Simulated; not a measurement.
The system is NaFeO2.

```
Fe Na O
1.0
     1.50900    0.87122    5.33705
    -1.50900    0.87122    5.33705
     0.00000   -1.74245    5.33705
Fe Na O
1 1 2
Direct
  0.50000 0.50000 0.50000
  0.00000 0.00000 0.00000
  0.23486 0.23486 0.23486
  0.76514 0.76514 0.76514
```

The cell is a database's computed one.

- Program: an electronic-structure code
- Task: relaxation of cell and atoms
- Functional: RPBE
- Dispersion: D4
- Potentials or basis: built-in PAW
- Cutoff: 420 eV (not typed: the program's choice for these potentials)
- k mesh: 10 × 10 × 10
- Occupations: fermi-dirac, width 0.05 eV
- Spin: collinear spin, ferromagnetic start
- Starting moments: [3.0, 0.0, 0.0, 0.0] μB

At the start: volume 10.52 Å³/atom.

Question: How do energy, volume and symmetry change on relaxing?

Answer: It ends after 8 steps and the volume is 10.99 Å³/atom (+4.4 %); space group R-3m (No. 166, to 0.05 Å); moment 4.97 μB per cell.

The path:
```
step  energy change (eV)  largest force (eV/Å)  volume (Å³)
   1              0.0000                0.2572        42.10
   2             -0.0210                0.0736        43.00
   3             -0.0246                0.0060        43.83
   4             -0.0246                0.0020        43.85
   5             -0.0315                0.0034        43.85
   6             -0.0311                0.0258        43.97
   7             -0.0312                0.0006        43.95
   8             -0.0316                0.0006        43.95
```

Final structure:
```xyz
4
Lattice="1.5262 0.8812 5.4470 -1.5262 0.8812 5.4470 0.0000 -1.7623 5.4470" Properties=species:S:1:pos:R:3 pbc="T T T"
Fe    0.0000    0.0000    8.1706
Na    0.0000    0.0000    0.0000
O     0.0000    0.0000    3.8343
O     0.0000    0.0000   12.5068
```

Caveat: the plane-wave basis is chosen anew once the cell has moved, so the energies of steps on either side of that aren't comparable; the pressure holds a Pulay correction of +0.5 GPa for the finite cutoff; a cell with one magnetic atom can't hold antiferromagnetic order, which such compounds often take; the PAW data sets come from PBE, with cores solved anew for the run's functional, which leaves a small shift of forces and pressure.

Run time: the RPBE+D4 cell relaxation behind this (4 atoms in its input) took 41 s of wall time on 2 threads of Intel Xeon Platinum 8488C (Sapphire Rapids), with a peak memory of 0.55 GiB. The command was `dft run input.yaml --threads 2 --pin off --max-ram 5632MiB --backend cpu --events-out ev --progress --plain --runs-dir out`. The host was shared, so the time is rough. The program was a development build.
